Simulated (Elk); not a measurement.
# Ga: interstitial charge against volume per atom

All-electron APW+lo DFT of a crystal at fixed atoms; charges and moments inside the muffin-tin spheres and between them, moments signed along the start. The results are calculated, by Elk 11.2.3 patched.

Cell of the first row (space group C2/c, No. 15):
```
Ga
1.0
      1.3548    -3.9443     0.0000
      1.3548     3.9443     0.0000
     -0.1151     0.0000     3.2620
Ga
2
Direct
  0.86900 0.13100 0.25000
  0.13100 0.86900 0.75000
```

Settings of every row: method all-electron APW+lo; functional PBE; relativity scalar; k mesh 13x13x10; filling fermi-dirac; smearing width 0.0816 eV; radius times cutoff 8; density cutoff 16 1/bohr; wave l max 10; potential l max 7; inner l max 3; radial mesh scale 2; empty states per atom 8; radial step 4; loop limit 120; point nuclei yes; added local orbitals none.

Atom:
```csv
element,start moment (sign of the seed field),sphere radius (Å)
Ga,0,1.2383
Ga,0,1.2383
```

```csv
row,volume per atom (Å³),interstitial charge (electrons)
1,17.431,2.9027
2,17.801,2.9388
3,17.987,2.9559
4,18.172,2.9724
5,18.358,2.9883
6,18.543,3.0037
7,18.729,3.0186
8,18.914,3.0330
9,19.1,3.0469
10,19.285,?
11,19.656,3.0861
```

Question: what interstitial charge should row 10 give?

Worked fit of interstitial charge. Take t = volume per atom − 18, in Å³. The shown rows have t = -0.569, -0.199, -0.013, 0.172, 0.358, 0.543, 0.729, 0.914, 1.1, 1.656. Least squares give interstitial charge = 2.95687 + 0.090367 × t − 0.007527 × t² electrons; a straight line predicts inner rows, each left out in turn, worse (root mean square 0.0023 against 0.00022 electrons). The rows lie off it by -0.0003, 0.0002, 0.0002, 0.0002, 0.0000, 0.0000, -0.0001, -0.0002, -0.0003, 0.0002. The withheld row has t = 1.285, so the fit gives 2.95687 + 0.090367 × (1.285) − 0.007527 × (1.285)² = 3.0606 electrons.

The calculation gave 3.0604 electrons. The fit lies 0.0002 electrons (0.11 % of the column's range) above it; its largest miss of a shown row is 0.0003 electrons.

Timing: 11 timed runs behind this (inputs of 2 atoms) took 2.2 to 3.9 min of wall time each (median 3.4 min), on one thread of Arm Neoverse V1 or Intel Xeon 6975P-C (Granite Rapids), where recorded. Launch command of the longest: `OMP_NUM_THREADS=1 elk`. Some hosts were shared with other jobs, which can slow a run.
